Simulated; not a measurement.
# CsPbF3: maximally localised Wannier functions

Where do the localised orbitals of CsPbF3 sit, how far are they spread, and how do the settings change that? The runs, in order: PBE, anion s p, 4×4×4; PBE, anion s p, 2×2×2; PBE, anion s p, 6×6×6; PBE, anion p, 4×4×4; PBE, cation s and anion p, disentangled, 4×4×4; r2SCAN, anion s p, 4×4×4; r2SCAN, anion p, 4×4×4; r2SCAN, cation s and anion p, disentangled, 4×4×4 (level, trial orbitals, Wannier mesh).

Computed with an electronic-structure code (plane waves, PAW, unless a step's input says otherwise).

2 further runs of the same task are left out: 2 that didn't finish.

## Step 1: The system as given

The structure is cubic, space group Pm-3m (No. 221). The conventional cell has a = 4.834 Å, b = 4.834 Å, c = 4.834 Å, α = 90.00°, β = 90.00°, γ = 90.00°. Cs (site symmetry m-3m) is surrounded by 12 F at 3.42 Å. Pb (site symmetry m-3m) has 6 F at 2.42 Å as nearest neighbours. F (site symmetry 4/mmm) is surrounded by 2 Pb at 2.42 Å and 4 Cs at 3.42 Å.

Coordinates:

```
Cs Pb F
1.0
     4.83433    0.00000    0.00000
     0.00000    4.83433    0.00000
     0.00000    0.00000    4.83433
Cs Pb F
1 1 3
Direct
  0.50000 0.50000 0.50000
  0.00000 0.00000 0.00000
  0.50000 0.00000 0.00000
  0.00000 0.50000 0.00000
  0.00000 0.00000 0.50000
```

The cell was relaxed beforehand with r2SCAN; those runs aren't shown. No run includes spin-orbit coupling, which matters for Cs, Pb.

## Step 2: PBE, anion s p, 4×4×4

input.yaml

```yaml
crystal:
  lattice:
    - [4.8343272755, 0.0, 0.0]
    - [0.0, 4.8343272755, 0.0]
    - [0.0, 0.0, 4.8343272755]
  atoms:
    - { symbol: Cs, position: [0.5, 0.5, 0.5] }
    - { symbol: Pb, position: [0.0, 0.0, 0.0] }
    - { symbol: F, position: [0.5, 0.0, 0.0] }
    - { symbol: F, position: [0.0, 0.5, 0.0] }
    - { symbol: F, position: [0.0, 0.0, 0.5] }
kpoints:
  mp_grid: { grid: [4, 4, 4] }
  band_path:
    path:
      - [[0.0, 0.0, 0.0], [6.035754297871e-52, 0.5, 1.200257042432e-68], [0.5, 0.5, 2.921499818693e-34], [0.0, 0.0, 0.0], [0.5, 0.5, 0.5], [6.035754297871e-52, 0.5, 1.200257042432e-68]]
      - [[0.5, 0.5, 0.5], [0.5, 0.5, 2.921499818693e-34]]
    npoints: 10
hamiltonian:
  xc: pbe
scf:
  occupations: { method: fixed }
  n_extra_bands: 6
output:
  forces: false
  stress: false
  eigenvalues: true
  wannier:
    kmesh: [4, 4, 4]
    projections:
      - { species: F, l: s, shell: 2 }
      - { species: F, l: p, shell: 2 }
      - { species: Pb, l: s, shell: 6 }
      - { species: Pb, l: p, shell: 6 }
    minimise: true
    write_hr: true
    conv_tol: 1.0e-08
    max_iter: 3000
  write_density: true
  write_potential: true
  elf: true
  volumetric_format: npy
```

Command:

```
$ dft run input.yaml --threads 2 --pin off --max-ram 18432MiB --backend cpu --events-out ev --progress --plain --runs-dir out
```

What it wrote, cut to the lines that bear on the results:

```text
scf.n_extra_bands = 6 over 22 filled bands (N_el = 44.0): the run solves 28 bands
[...]
Pseudopotentials: kind: paw
Pseudopotential: Cs, paw, valence charge 9, recommended cutoff 420 eV (normal), Cs.paw
Pseudopotential: Pb, paw, valence charge 14, recommended cutoff 420 eV (normal), Pb.paw
Pseudopotential: F, paw, valence charge 7, recommended cutoff 420 eV (normal), F.paw
Functional definition: PBE
[...]
Crystal: 5 atoms, lattice volume = 112.982 Å³
Basis set: ecut = 420 eV, 2205 PW (Γ)
Bands: 28, of which v1, the nominal top of the filled ones, is band 22 counted from 1 (21 counted from 0)
Symmetry: 48 space group operations
Space group: Pm-3m (ITA 221), of the structure as read, at distance tolerance 4.8e-5 Å
k-points: 10 of 64
[...]
SCF converged after 6 iterations
Free energy (F): -20006.466944 eV
[...]
E sigma→0 (E₀):  -20006.466944 eV
Fermi energy:    5.461802 eV
[...]
--- Band table (eV; the first three rows and the last of 10) ---
[... band rows left out ...]
[...]
Wannier search: line search 1 of at most 3000: gauge-dependent spread (as the search counts it) 5.0433653 Å², largest recent change 9.3e-1 Å² and fall left 7.5e-3 Å² against conv_tol 1.0e-8 Å², 0 stops escaped
Wannier search: line search 100 of at most 3000: gauge-dependent spread (as the search counts it) 3.2399457 Å², largest recent change 1.7e-5 Å² and fall left 1.2e-6 Å² against conv_tol 1.0e-8 Å², 1 stop escaped
WARN: <dir> 94 periodic images of 94 elements of H(R) lie 4.88e-4 to 1.95e-3 Å beyond their element's nearest image, near the 9.77e-4 Å window within which an element is shared among its images; whether they share it moves the interpolated H(k) by 1.4e-3 eV (Frobenius norm, root mean [...]
```

Run time: 5.6 s. Hardware: 2 threads of AMD EPYC 7R13 (Zen 3), shared host; peak memory 0.55 GiB.

wannier.win, as written (k points left out):

```
! dft wannier90 interface
! projections by site (counted from 0) and shell: 2 2S, 3 2S, 4 2S, 2 2P, 3 2P, 4 2P, 1 6S, 1 6P
! states of the run's bands (counted from 1): 1-3, 14-22, combinations of 10-28
! their least projectability: 0.7484
num_bands = 16
num_wann  = 16
num_iter  = 2000
conv_tol = 1e-8
conv_window = 5
guiding_centres = true
write_hr = true

begin unit_cell_cart
Ang
  4.8343272755  0.0  0.0
  0.0  4.8343272755  0.0
  0.0  0.0  4.8343272755
end unit_cell_cart

begin atoms_frac
Cs  0.5  0.5  0.5
Pb  0.0  0.0  0.0
F  0.5  0.0  0.0
F  0.0  0.5  0.0
F  0.0  0.0  0.5
end atoms_frac

mp_grid = 4 4 4
```

wannier.win names the bands that the functions span: 1-3, 14-22, combinations of 10-28 (counted from 1; 22 are filled). Combinations are drawn from entangled bands, so such a model needn't follow any one band.

The head of wannier.spreads.toml:

```toml
omega_i_ang2 = 24.773650449133868
omega_d_ang2 = 0.004341179187353913
omega_od_ang2 = 3.23361707801033
omega_total_ang2 = 28.01160870633155
least_projectability = 0.7484173037264796
b_vectors_match_mmn = true
n_iter = 154
converged = true
rejected_fitted_steps = 2
```

The functions (centres in Å, on-site energies from the top of the filled bands):

| n | x | y | z | spread (Å²) | on-site (eV) | nearest atoms | distance (Å) |
| --- | --- | --- | --- | --- | --- | --- | --- |
| 1 | 2.481 | -0.264 | 0.057 | 0.626 | -8.444 | F3 | 0.28 |
| 2 | 0.177 | 2.534 | 0.171 | 0.672 | -8.503 | F4 | 0.27 |
| 3 | -0.264 | 0.058 | 2.481 | 0.626 | -8.444 | F5 | 0.28 |
| 4 | 2.534 | 0.171 | 0.176 | 0.672 | -8.503 | F3 | 0.27 |
| 5 | 2.170 | 0.025 | 0.025 | 0.962 | -7.751 | F3 | 0.25 |
| 6 | 2.481 | 0.063 | -0.262 | 0.626 | -8.446 | F3 | 0.28 |
| 7 | -0.262 | 2.482 | 0.064 | 0.626 | -8.446 | F4 | 0.28 |
| 8 | 0.025 | 2.170 | 0.025 | 0.962 | -7.750 | F4 | 0.25 |
| 9 | 0.056 | 2.481 | -0.264 | 0.626 | -8.444 | F4 | 0.28 |
| 10 | 0.172 | 0.175 | 2.534 | 0.672 | -8.503 | F5 | 0.27 |
| 11 | 0.062 | -0.263 | 2.481 | 0.626 | -8.445 | F5 | 0.28 |
| 12 | 0.025 | 0.025 | 2.170 | 0.962 | -7.751 | F5 | 0.25 |
| 13 | 0.358 | 0.358 | 0.358 | 4.751 | 0.899 | Pb2 | 0.62 |
| 14 | 0.103 | 0.103 | -0.574 | 4.867 | 1.484 | Pb2 | 0.59 |
| 15 | -0.574 | 0.103 | 0.103 | 4.867 | 1.483 | Pb2 | 0.59 |
| 16 | 0.103 | -0.574 | 0.103 | 4.867 | 1.484 | Pb2 | 0.59 |

The largest hoppings ⟨m, 0|H|n, R⟩, one of each Hermitian pair (moduli):

| m | n | R | distance (Å) | |t| (eV) |
| --- | --- | --- | --- | --- |
| 2 | 7 | 0 0 0 | 0.45 | 4.888 |
| 4 | 6 | 0 0 0 | 0.45 | 4.888 |
| 10 | 11 | 0 0 0 | 0.45 | 4.887 |
| 3 | 10 | 0 0 0 | 0.45 | 4.887 |
| 1 | 4 | 0 0 0 | 0.45 | 4.886 |
| 2 | 9 | 0 0 0 | 0.45 | 4.886 |
| 7 | 9 | 0 0 0 | 0.46 | 4.859 |
| 1 | 6 | 0 0 0 | 0.46 | 4.859 |
| 3 | 11 | 0 0 0 | 0.46 | 4.858 |
| 5 | 6 | 0 0 0 | 0.43 | 4.423 |
| 7 | 8 | 0 0 0 | 0.43 | 4.423 |
| 11 | 12 | 0 0 0 | 0.43 | 4.422 |
| 3 | 12 | 0 0 0 | 0.43 | 4.422 |
| 1 | 5 | 0 0 0 | 0.43 | 4.422 |

Interpolated bands at the corners of the path, eV from the top of the filled bands (the lowest 8 left out):

```csv
point,e9,e10,e11,e12,e13,e14,e15,e16
Γ,-3.58,-3.58,-3.46,-3.46,-3.46,6.34,6.34,6.34
X,-3.62,-3.62,-3.54,-3.54,-1.98,3.21,5.39,5.39
M,-3.61,-3.61,-3.60,-3.30,-0.92,3.78,3.78,5.73
Γ,-3.58,-3.58,-3.46,-3.46,-3.46,6.34,6.34,6.34
R,-3.60,-3.30,-3.30,-3.30,0.00,2.78,2.78,2.78
X,-3.62,-3.62,-3.54,-3.54,-1.98,3.21,5.39,5.39
R,-3.60,-3.30,-3.30,-3.30,0.00,2.78,2.78,2.78
M,-3.61,-3.61,-3.60,-3.30,-0.92,3.78,3.78,5.73
```

Along the path each interpolated band stays within 0.00, 0.00, 0.00, 0.12, 0.02, 0.01, 0.05, 0.01, 0.01, 0.00, 0.01, 0.00 and so on, 0.55 at most for the rest, eV of the nearest computed level, from the lowest band up.

Density in a lattice plane of the grid's cell (edges 4.83 and 4.83 Å, at 0.000 of the third edge), which holds Pb and F.

Ten even steps from '0' (0.01 e/Å³) to '9' (13.34 e/Å³):
```
653200000136763100000235
332100000012321000000123
111000000000000000000011
000000000000000000000000
000000000000000000000000
000000000000000000000000
000000000000000000000000
221000000000000000000012
763100000000000000000136
984100000000000000000148
763100000000000000000136
221000000000000000000012
000000000000000000000000
000000000000000000000000
000000000000000000000000
000000000000000000000000
111000000000000000000011
332100000012321000000123
653200000136763100000235
764210000148984100001246
```
Columns run along the first of these edges and rows up along the second, over one cell in 24 and 20 even steps from the bottom left corner. Atoms in the plane (fractional): Pb at (0.00, 0.00), F at (0.50, 0.00), F at (0.00, 0.50).

ELF in the same plane.

Ten even steps from ' ' (0.00) to '@' (0.81):
```
    ..--++==::::**@@@@%%##%%@@@@**::::==++--..  
..::--++++--..::==%%@@@@@@@@@@%%==::..--++++--::
====++++==--....--**%%@@@@@@%%**--....--==++++==
======----::..  ..--++######++--..  ..::----====
::::........      ..::--==--::..      ........::
----::::..            ......            ..::::--
%%%%##++--::                          ::--++##%%
@@@@@@@@##==::                      ::==##@@@@@@
##%%@@@@%%**--..                  ..--**%%@@@@%%
++##@@@@@@**==..                  ..==**@@@@@@##
##%%@@@@%%**--..                  ..--**%%@@@@%%
@@@@@@@@##==::                      ::==##@@@@@@
%%%%##++--::                          ::--++##%%
----::::..            ......            ..::::--
::::........      ..::--==--::..      ........::
======----::..  ..--++######++--..  ..::----====
====++++==--....--**%%@@@@@@%%**--....--==++++==
..::--++++--..::==%%@@@@@@@@@@%%==::..--++++--::
    ..--++==::::**@@@@%%##%%@@@@**::::==++--..  
      ::++==::::**@@@@##++##@@@@**::::==++::    
```
Columns run along the first of these edges and rows up along the second, over one cell in 24 and 20 even steps from the bottom left corner. Atoms in the plane (fractional): Pb at (0.00, 0.00), F at (0.50, 0.00), F at (0.00, 0.50).

Both are smooth fields of the valence electrons: close to the nuclei they are not physical.

Maxima of ELF outside the ion cores: 0.82 in the shell around F, 0.6 Å from F.

## Step 3: PBE, anion s p, 2×2×2

input.yaml: that of step 2 with these lines changed.

```diff
@@ -28,3 +28,3 @@
   wannier:
-    kmesh: [4, 4, 4]
+    kmesh: [2, 2, 2]
     projections:
```

Command:

```
$ dft run input.yaml --threads 2 --pin off --max-ram 18432MiB --backend cpu --events-out ev --progress --plain --runs-dir out
```

What it wrote, cut to the lines that bear on the results:

```text
scf.n_extra_bands = 6 over 22 filled bands (N_el = 44.0): the run solves 28 bands
[...]
Pseudopotentials: kind: paw
Pseudopotential: Cs, paw, valence charge 9, recommended cutoff 420 eV (normal), Cs.paw
Pseudopotential: Pb, paw, valence charge 14, recommended cutoff 420 eV (normal), Pb.paw
Pseudopotential: F, paw, valence charge 7, recommended cutoff 420 eV (normal), F.paw
Functional definition: PBE
[...]
Crystal: 5 atoms, lattice volume = 112.982 Å³
Basis set: ecut = 420 eV, 2205 PW (Γ)
[...]
Wannier search: line search 100 of at most 3000: gauge-dependent spread (as the search counts it) 2.4458606 Å², largest recent change 4.5e-8 Å² and fall left 3.2e-9 Å² against conv_tol 1.0e-8 Å², 1 stop escaped
WARN: <dir> 2 periodic images of 2 elements of H(R) lie 4.88e-4 to 1.95e-3 Å beyond their element's nearest image, near the 9.77e-4 Å window within which an element is shared among its images; whether they share it moves the interpolated H(k) by 5.8e-3 eV (Frobenius norm, root mean square [...]
```

It took 3.3 s on 2 threads of AMD EPYC 7R13 (Zen 3), shared host; peak memory 0.52 GiB.

wannier.win names the bands that the functions span: 1-3, 14-22, combinations of 10-28 (counted from 1; 22 are filled). Combinations are drawn from entangled bands, so such a model needn't follow any one band.

The head of wannier.spreads.toml:

```toml
omega_i_ang2 = 14.761873032071037
omega_d_ang2 = 0.00028840322310951677
omega_od_ang2 = 2.445572132056326
omega_total_ang2 = 17.207733567350473
least_projectability = 0.7792054827076507
b_vectors_match_mmn = true
n_iter = 106
converged = true
rejected_fitted_steps = 1
```

The functions (centres in Å, on-site energies from the top of the filled bands):

| n | x | y | z | spread (Å²) | on-site (eV) | nearest atoms | distance (Å) |
| --- | --- | --- | --- | --- | --- | --- | --- |
| 1 | 2.674 | 0.028 | 0.028 | 0.507 | -7.784 | F3 | 0.26 |
| 2 | -0.058 | 2.480 | -0.266 | 0.537 | -8.323 | F4 | 0.28 |
| 3 | -0.058 | -0.266 | 2.481 | 0.537 | -8.324 | F5 | 0.28 |
| 4 | 2.293 | 0.173 | 0.173 | 0.528 | -8.503 | F3 | 0.27 |
| 5 | 2.354 | 0.058 | -0.266 | 0.537 | -8.324 | F3 | 0.28 |
| 6 | 2.354 | -0.266 | 0.058 | 0.537 | -8.324 | F3 | 0.28 |
| 7 | -0.173 | 2.542 | 0.173 | 0.528 | -8.503 | F4 | 0.27 |
| 8 | 0.266 | 2.481 | 0.058 | 0.537 | -8.324 | F4 | 0.28 |
| 9 | -0.028 | 2.160 | 0.028 | 0.507 | -7.784 | F4 | 0.26 |
| 10 | -0.028 | 0.028 | 2.160 | 0.507 | -7.784 | F5 | 0.26 |
| 11 | 0.266 | 0.058 | 2.481 | 0.537 | -8.324 | F5 | 0.28 |
| 12 | -0.173 | 0.173 | 2.542 | 0.528 | -8.503 | F5 | 0.27 |
| 13 | -0.393 | 0.393 | 0.393 | 2.685 | 1.084 | Pb2 | 0.68 |
| 14 | -0.121 | 0.121 | -0.657 | 2.731 | 1.363 | Pb2 | 0.68 |
| 15 | 0.657 | 0.121 | 0.122 | 2.731 | 1.363 | Pb2 | 0.68 |
| 16 | -0.121 | -0.657 | 0.122 | 2.731 | 1.363 | Pb2 | 0.68 |

Along the path each interpolated band stays within 0.01, 0.01, 0.01, 0.17, 0.06, 0.04, 0.14, 0.07, 0.03, 0.03, 0.03, 0.03 and so on, 0.66 at most for the rest, eV of the nearest computed level, from the lowest band up.

## Step 4: PBE, anion s p, 6×6×6

input.yaml: that of step 3 with these lines changed.

```diff
@@ -28,3 +28,3 @@
   wannier:
-    kmesh: [2, 2, 2]
+    kmesh: [6, 6, 6]
     projections:
@@ -38,5 +38 @@
     max_iter: 3000
-  write_density: true
-  write_potential: true
-  elf: true
-  volumetric_format: npy
```

Command:

```
$ dft run input.yaml --threads 2 --pin off --max-ram 18432MiB --backend cpu --events-out ev --progress --plain --runs-dir out
```

What it wrote, cut to the lines that bear on the results:

```text
scf.n_extra_bands = 6 over 22 filled bands (N_el = 44.0): the run solves 28 bands
[...]
Pseudopotentials: kind: paw
Pseudopotential: Cs, paw, valence charge 9, recommended cutoff 420 eV (normal), Cs.paw
Pseudopotential: Pb, paw, valence charge 14, recommended cutoff 420 eV (normal), Pb.paw
Pseudopotential: F, paw, valence charge 7, recommended cutoff 420 eV (normal), F.paw
Functional definition: PBE
[...]
--- Band table (eV; the first three rows and the last of 10) ---
[... band rows left out ...]
[...]
Wannier search: line search 1 of at most 3000: gauge-dependent spread (as the search counts it) 5.5445813 Å², largest recent change 1.2e0 Å² and fall left 5.8e-3 Å² against conv_tol 1.0e-8 Å², 0 stops escaped
Wannier search: line search 100 of at most 3000: gauge-dependent spread (as the search counts it) 3.8062009 Å², largest recent change 1.1e-6 Å² and fall left 3.2e-8 Å² against conv_tol 1.0e-8 Å², 1 stop escaped
```

It took 11 s on 2 threads of AMD EPYC 7R13 (Zen 3), shared host; peak memory 0.78 GiB.

wannier.win names the bands that the functions span: 1-3, 14-22, combinations of 10-28 (counted from 1; 22 are filled). Combinations are drawn from entangled bands, so such a model needn't follow any one band.

The head of wannier.spreads.toml:

```toml
omega_i_ang2 = 32.49899667821069
omega_d_ang2 = 0.004171834160626655
omega_od_ang2 = 3.802025788289278
omega_total_ang2 = 36.305194300660595
least_projectability = 0.7248308908495427
b_vectors_match_mmn = true
n_iter = 132
converged = true
rejected_fitted_steps = 1
```

The functions (centres in Å, on-site energies from the top of the filled bands):

```csv
n,x,y,z,spread (Å²),on-site (eV),nearest atoms,distance (Å)
1,2.480,-0.262,0.063,0.670,-8.537,F3,0.28
2,-0.062,2.354,-0.263,0.670,-8.536,F4,0.28
3,-0.181,0.180,2.515,0.729,-8.589,F5,0.27
4,2.178,0.022,0.022,1.442,-7.456,F3,0.24
5,2.480,0.060,-0.263,0.670,-8.535,F3,0.28
6,2.527,0.177,0.174,0.756,-8.587,F3,0.27
7,-0.022,2.656,0.022,1.442,-7.456,F4,0.24
8,-0.175,2.307,0.176,0.756,-8.587,F4,0.27
9,0.263,2.354,0.061,0.670,-8.536,F4,0.28
10,-0.012,0.012,2.177,1.448,-7.465,F5,0.24
11,0.260,0.065,2.488,0.680,-8.535,F5,0.28
12,-0.063,-0.261,2.488,0.679,-8.535,F5,0.28
13,-0.361,0.361,0.329,6.372,0.934,Pb2,0.61
14,-0.086,0.086,-0.557,6.442,1.525,Pb2,0.57
15,0.554,0.105,0.113,6.439,1.408,Pb2,0.58
16,-0.105,-0.554,0.113,6.439,1.408,Pb2,0.58
```

Along the path each interpolated band stays within 0.00, 0.00, 0.00, 0.08, 0.01, 0.01, 0.00, 0.00, 0.00, 0.00, 0.00, 0.00 and so on, 0.39 at most for the rest, eV of the nearest computed level, from the lowest band up.

(Continued in part 2 of 3.)
